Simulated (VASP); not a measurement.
# SiRu (Pm-3m) in VASP: a series of runs

One crystal, SiRu, is run at these levels: PBE; tasks: single point.

Program: VASP 6.6.1. These are calculated values, not measurements. Logs are shortened: lines on timing, memory, paths and dates and some standing lists are left out, and cuts for length are marked.

## Step 1: The crystal as given

It takes space group Pm-3m (No. 221, cubic). Conventional cell: a = 2.916 Å, b = 2.916 Å, c = 2.916 Å, α = 90.00°, β = 90.00°, γ = 90.00°. Around Si (site symmetry m-3m) lie 8 Ru at 2.53 Å. Ru (site symmetry m-3m) is surrounded by 8 Si at 2.53 Å.

The cell comes from a database or a generator and needn't be the stable form of this composition.

## Step 2: Single point, PBE

INCAR

```
  PREC = Accurate
  ENCUT = 520
  EDIFF = 1E-7
  ISMEAR = 0
  SIGMA = 0.1
  LREAL = False
  LASPH = True
  NELM = 100
  ALGO = Normal
  ISIF = 2
  LWAVE = False
  LCHARG = False
  GGA = PE
  NBANDS = 16
```

KPOINTS

```
Automatic mesh
0
Gamma
  6 6 6
```

POSCAR

```
SiRu
1.0
    2.9161240700      0.0000000000      0.0000000000
    0.0000000000      2.9161240700      0.0000000000
    0.0000000000      0.0000000000      2.9161240700
Si Ru
1 1
Direct
    0.5000000000      0.5000000000      0.5000000000
    0.0000000000      0.0000000000      0.0000000000
```

Potentials or basis: VASP PAW PBE potentials, release 64 (Si, Ru_pv).

Launch:

```
cat potpaw_PBE.64/Si/POTCAR potpaw_PBE.64/Ru_pv/POTCAR > POTCAR
mpirun -np 1 vasp_std > vasp.out
```

OUTCAR:

```text
PREC = Accurate
   ENCUT = 520
   EDIFF = 1E-7
   ISMEAR = 0
   LREAL = False
   LASPH = True
   NELM = 100
   ISIF = 2
   GGA = PE

 ion  position               nearest neighbor table
   1  0.500  0.500  0.500-   2 2.53   2 2.53   2 2.53   2 2.53   2 2.53   2 2.53   2 2.53   2 2.53

   2  0.000  0.000  0.000-   1 2.53   1 2.53   1 2.53   1 2.53   1 2.53   1 2.53   1 2.53   1 2.53

  LATTYP: Found a simple cubic cell.
 ALAT       =     2.9161240700

  Lattice vectors:

 A1 = (   2.9161240700,   0.0000000000,   0.0000000000)
 A2 = (   0.0000000000,   2.9161240700,   0.0000000000)
 A3 = (   0.0000000000,   0.0000000000,   2.9161240700)

Analysis of symmetry for initial positions (statically):
=====================================================================
 Subroutine PRICEL returns:
 Original cell was already a primitive cell.

 Routine SETGRP: Setting up the symmetry group for a
 simple cubic supercell.

 Subroutine GETGRP returns: Found 48 space group operations
 (whereof 48 operations were pure point group operations)
 out of a pool of 48 trial point group operations.

The static configuration has the point symmetry O_h .

Analysis of symmetry for dynamics (positions and initial velocities):
=====================================================================
 Subroutine PRICEL returns:
 Original cell was already a primitive cell.

 Routine SETGRP: Setting up the symmetry group for a
 simple cubic supercell.

 Subroutine GETGRP returns: Found 48 space group operations
 (whereof 48 operations were pure point group operations)
 out of a pool of 48 trial point group operations.

The dynamic configuration has the point symmetry O_h .

 Subroutine INISYM returns: Found 48 space group operations
 (whereof 48 operations are pure point group operations),
 and found     1 'primitive' translations

----------------------------------------------------------------------------------------

                                     Primitive cell

  volume of cell :      24.7981

  direct lattice vectors                    reciprocal lattice vectors
     2.916124070  0.000000000  0.000000000     0.342920938  0.000000000  0.000000000
     0.000000000  2.916124070  0.000000000     0.000000000  0.342920938  0.000000000
     0.000000000  0.000000000  2.916124070     0.000000000  0.000000000  0.342920938

  length of vectors
     2.916124070  2.916124070  2.916124070     0.342920938  0.342920938  0.342920938

  position of ions in fractional coordinates (direct lattice)
     0.500000000  0.500000000  0.500000000
     0.000000000  0.000000000  0.000000000

  ion indices of the primitive-cell ions
   primitive index   ion index
                 1           1
                 2           2

----------------------------------------------------------------------------------------

 KPOINTS: Automatic mesh

Automatic generation of k-mesh.
 Grid dimensions read from file:
 generate k-points for:    6    6    6

 Generating k-lattice:

  Cartesian coordinates                     Fractional coordinates (reciprocal lattice)
     0.057153490  0.000000000  0.000000000     0.166666667  0.000000000  0.000000000
     0.000000000  0.057153490  0.000000000     0.000000000  0.166666667  0.000000000
     0.000000000  0.000000000  0.057153490     0.000000000  0.000000000  0.166666667

  Length of vectors
     0.057153490  0.057153490  0.057153490

  Shift w.r.t. Gamma in fractional coordinates (k-lattice)
     0.000000000  0.000000000  0.000000000

 Subroutine IBZKPT returns following result:
 ===========================================

 Found     20 irreducible k-points:

 Following reciprocal coordinates:
            Coordinates               Weight
  0.000000  0.000000  0.000000      1.000000
  0.166667  0.000000  0.000000      6.000000
  0.333333  0.000000  0.000000      6.000000
  0.500000  0.000000  0.000000      3.000000
  0.166667  0.166667  0.000000     12.000000
  0.333333  0.166667  0.000000     24.000000
[... 12 lines left out ...]
  0.500000  0.500000  0.333333      6.000000
  0.500000  0.500000  0.500000      1.000000
   k-points           NKPTS =     20   k-points in BZ     NKDIM =     20   number of bands    NBANDS=     16
   number of dos      NEDOS =    301   number of ions     NIONS =      2
   total plane-waves  NPLWV =  13824
   dimension x,y,z NGX =    24 NGY =   24 NGZ =   24
   dimension x,y,z NGXF=    48 NGYF=   48 NGZF=   48
   ions per type =               1   1
   NGX,Y,Z   is equivalent  to a cutoff of  13.68, 13.68, 13.68 a.u.
   NGXF,Y,Z  is equivalent  to a cutoff of  27.36, 27.36, 27.36 a.u.
 SYSTEM =  unknown system
   PREC   = accura    normal or accurate (medium, high low for compatibility)
   ISTART =      0    job   : 0-new  1-cont  2-samecut
   ICHARG =      2    charge: 1-file 2-atom 10-const
   ISPIN  =      1    spin polarized calculation?
   LNONCOLLINEAR =      F non collinear calculations
   LSORBIT =      F    spin-orbit coupling
   LASPH  =      T    aspherical Exc in radial PAW
   ENCUT  =  520.0 eV  38.22 Ry    6.18 a.u.   5.42  5.42  5.42*2*pi/ulx,y,z
   NELM   =    100;   NELMIN=  2; NELMDL= -5     # of ELM steps
   EDIFF  = 0.1E-06   stopping-criterion for ELM
   LREAL  =      F    real-space projection
   EDIFFG = 0.1E-05   stopping-criterion for IOM
   NSW    =      0    number of steps for IOM
   IBRION =     -1    ionic relax: 0-MD 1-quasi-New 2-CG
   NFREE  =      0    steps in history (QN), initial steepest desc. (CG)
   ISIF   =      2    stress and relaxation
   ISYM   =      2    0-nonsym 1-usesym 2-fastsym
   POTIM  = 0.5000    time-step for ionic-motion
   TEBEG  =    0.0;   TEEND  =   0.0 temperature during run
   PSTRESS=    0.0 pullay stress
   NELECT =      18.0000    total number of electrons
   NUPDOWN=      -1.0000    fix difference up-down
   EMIN   =  10.00;   EMAX   =-10.00  energy-range for DOS
   EFERMI =   0.00;   METHOD = LEGACY
   ISMEAR =     0;   SIGMA  =   0.10  broadening in eV -4-tet -1-fermi 0-gaus
   EFERMI_NEDOS =   21; number of points for ismear=-14 and -15
   IALGO  =     38    algorithm
   IMIX   =      4    mixing-type and parameters
     AMIX     =   0.40;   BMIX     =  1.00
     AMIX_MAG =   1.60;   BMIX_MAG =  1.00
  volume/ion in A,a.u.               =      12.40        83.67
  Fermi-wavevector in a.u.,A,eV,Ry     =   1.471272  2.780301 29.451737  2.164642
  Thomas-Fermi vector in A             =   2.586428
   LORBIT       =      0    0 simple, 1 ext, 2 COOP (PROOUT), +10 PAW based schemes
   GGA     = PE    functional components
   LHFCALC =     F    Hartree Fock is set to
   AEXX    =    0.0000 exact exchange contribution
   IVDW    =     0    specifies the selected vdW correction
   LEPSILON=     F    determine dielectric tensor
   LRPA    =     F    only Hartree local field effects (RPA)
 non-spin polarized calculation
 Gauss-broadening in eV      SIGMA  =   0.10
  energy-cutoff  :      520.00
  volume of cell :       24.80
 maximum number of plane-waves:       691
 NGX is ok and might be reduce to    24
   NGX = 11   NGY = 11   NGZ = 11

 number of electron      18.0000002 magnetization

 Free energy of the ion-electron system (eV)
  ---------------------------------------------------
  ext. energy  EPLUGINS =         0.00000000
  ---------------------------------------------------
  free energy    TOTEN  =       -15.91303155 eV

  energy without entropy =      -15.90989826  energy(sigma->0) =      -15.91146491

 E-fermi :  13.9272     XC(G=0): -13.2485

 val. band max:       13.8988857095   @ k =   0.5000   0.3333   0.3333
 cond. band min:      14.0842439632   @ k =   0.5000   0.5000   0.0000
 fundamental gap:      0.1853582537
 Fermi energy:        13.9272271480

 k-point     1 :       0.0000    0.0000    0.0000
  band No.  band energies     occupation
      1     -29.4734      2.00000
      2     -29.4734      2.00000
      3     -29.4734      2.00000
      4       0.2446      2.00000
      5       8.2784      2.00000
      6       8.2784      2.00000
[... 8 lines left out ...]
     15      24.3683      0.00000
     16      25.0229      0.00000

 k-point     2 :       0.1667    0.0000    0.0000
  band No.  band energies     occupation
      1     -29.5445      2.00000
      2     -29.4671      2.00000
      3     -29.4671      2.00000
      4       0.7816      2.00000
      5       8.2323      2.00000
      6       8.4922      2.00000
[... 8 lines left out ...]
     15      24.3743      0.00000
     16      27.0540      0.00000

 k-point     3 :       0.3333    0.0000    0.0000
  band No.  band energies     occupation
      1     -29.6847      2.00000
      2     -29.4545      2.00000
      3     -29.4545      2.00000
      4       2.2753      2.00000
      5       7.0276      2.00000
      6       8.9777      2.00000
[... 8 lines left out ...]
     15      24.3761      0.00000
     16      25.8561      0.00000

 k-point     4 :       0.5000    0.0000    0.0000
  band No.  band energies     occupation
      1     -29.7538      2.00000
      2     -29.4482      2.00000
      3     -29.4482      2.00000
      4       4.0193      2.00000
      5       5.1217      2.00000
      6       9.2592      2.00000
[... 8 lines left out ...]
     15      22.8765      0.00000
     16      24.0194      0.00000
[... 248 lines left out ...]
 k-point    18 :       0.5000    0.3333    0.3333
  band No.  band energies     occupation
      1     -29.6985      2.00000
      2     -29.6275      2.00000
      3     -29.6235      2.00000
      4       5.0456      2.00000
      5       7.0061      2.00000
      6       7.0103      2.00000
[... 8 lines left out ...]
     15      22.7320      0.00000
     16      24.3738      0.00000

 k-point    19 :       0.5000    0.5000    0.3333
  band No.  band energies     occupation
      1     -29.6898      2.00000
      2     -29.6898      2.00000
      3     -29.6176      2.00000
      4       5.4307      2.00000
      5       6.7595      2.00000
      6       6.7595      2.00000
[... 8 lines left out ...]
     15      21.5997      0.00000
     16      24.3723      0.00000

 k-point    20 :       0.5000    0.5000    0.5000
  band No.  band energies     occupation
      1     -29.6813      2.00000
      2     -29.6813      2.00000
      3     -29.6813      2.00000
      4       6.3186      2.00000
      5       6.3186      2.00000
      6       6.3186      2.00000
[... 8 lines left out ...]
     15      19.8782      0.00000
     16      24.3665      0.00000

------------------------ aborting loop because EDIFF is reached ----------------------------------------

  FORCE on cell =-STRESS in cart. coord.  units (eV):
  Direction    XX          YY          ZZ          XY          YZ          ZX
  --------------------------------------------------------------------------------------
  -------------------------------------------------------------------------------------
  Total        0.9228820      0.9228820      0.9228820      0.0000000     -0.0000000      0.0000000
  in kB       59.6264251     59.6264251     59.6264251      0.0000000     -0.0000000      0.0000000
  external PRESSURE =      59.6264251 kB  Pullay stress =       0.0000000 kB

 VOLUME and BASIS-vectors are now :
 -----------------------------------------------------------------------------
  energy-cutoff  :      520.00
  volume of cell :       24.80
      direct lattice vectors                 reciprocal lattice vectors
     2.916124070  0.000000000  0.000000000     0.342920938  0.000000000  0.000000000
     0.000000000  2.916124070  0.000000000     0.000000000  0.342920938  0.000000000
     0.000000000  0.000000000  2.916124070     0.000000000  0.000000000  0.342920938

 POSITION                                       TOTAL-FORCE (eV/Angst)
 -----------------------------------------------------------------------------------
      1.45806      1.45806      1.45806         0.000000      0.000000      0.000000
      0.00000      0.00000      0.00000         0.000000      0.000000      0.000000
 -----------------------------------------------------------------------------------
    total drift:                                0.000000      0.000000      0.000000

  FREE ENERGIE OF THE ION-ELECTRON SYSTEM (eV)
  ---------------------------------------------------
  free  energy   TOTEN  =       -15.9130315531 eV

  energy  without entropy=      -15.9098982579  energy(sigma->0) =      -15.91146491
```

It took 4.5 s on 1 thread of Intel Xeon Platinum 8488C (Sapphire Rapids), shared host; peak memory 0.14 GiB.

What came out:

```
Free energy            : -15.9130 eV
Pressure               : 6.0 GPa
Band gap on the k mesh : none (metal or under the smearing width)
```

Levels at points of the mesh, in eV from the Fermi level:
```
           k point  band 6  band 7  band 8  band 9  band 10  band 11  band 12  band 13
(0.00, 0.00, 0.00)   -5.65   -1.42   -1.42   -1.42     2.18     2.18     2.18     8.94
(0.50, 0.00, 0.00)   -4.67   -3.85   -3.85   -1.09     0.66     4.96     8.42     8.42
(0.50, 0.50, 0.00)   -4.73   -4.73   -3.00   -3.00     0.16     2.81     3.96     5.51
(0.50, 0.50, 0.50)   -7.61   -3.67    0.26    0.26     2.32     2.32     2.32     5.95
```

## Step 3: Single point, PBE

This run uses another cell than the first one, of 12.65 Å³/atom, 1.021 times its volume.

INCAR

```
PREC = Accurate
ENCUT = 520
EDIFF = 1E-6
ISMEAR = 0
SIGMA = 0.1
LREAL = False
LASPH = True
NELM = 100
ALGO = Fast
ISIF = 2
LWAVE = False
LCHARG = True
GGA = PE
LELF = True
LVHAR = True
NBANDS = 16
```

KPOINTS

```
Automatic mesh
0
Gamma
  14 14 14
```

POSCAR

```
SiRu
1.0
    2.9359697279      0.0000000000      0.0000000000
    0.0000000000      2.9359697279      0.0000000000
    0.0000000000      0.0000000000      2.9359697279
Si Ru
1 1
Direct
    0.5000000000      0.5000000000      0.5000000000
    0.0000000000      0.0000000000      0.0000000000
```

Potentials or basis: VASP PAW PBE potentials, release 64 (Si, Ru_pv).

Launch:

```
cat potpaw_PBE.64/Si/POTCAR potpaw_PBE.64/Ru_pv/POTCAR > POTCAR
mpirun -np 1 vasp_std > vasp.out
```

Run time: 13 s. Hardware: 1 thread of Intel Xeon 6975P-C (Granite Rapids), shared host; peak memory 0.17 GiB.

Results (log left out):

| Item | Value |
| --- | --- |
| Free energy | -15.9089 eV |
| Pressure | -0.1 GPa |
| Band gap on the k mesh | none (metal or under the smearing width) |

Levels at points of the mesh, in eV from the Fermi level:
| k point | band 6 | band 7 | band 8 | band 9 | band 10 | band 11 | band 12 | band 13 |
| --- | --- | --- | --- | --- | --- | --- | --- | --- |
| (0.00, 0.00, 0.00) | -5.04 | -0.93 | -0.93 | -0.93 | 2.54 | 2.54 | 2.54 | 9.29 |
| (0.50, 0.00, 0.00) | -4.08 | -3.31 | -3.31 | -0.61 | 1.09 | 5.44 | 8.63 | 8.63 |
| (0.50, 0.50, 0.00) | -4.25 | -4.25 | -2.47 | -2.47 | 0.61 | 3.09 | 4.31 | 5.81 |
| (0.50, 0.50, 0.50) | -7.00 | -3.34 | 0.71 | 0.71 | 2.74 | 2.74 | 2.74 | 6.23 |

(Part 1 of 2 ends here.)
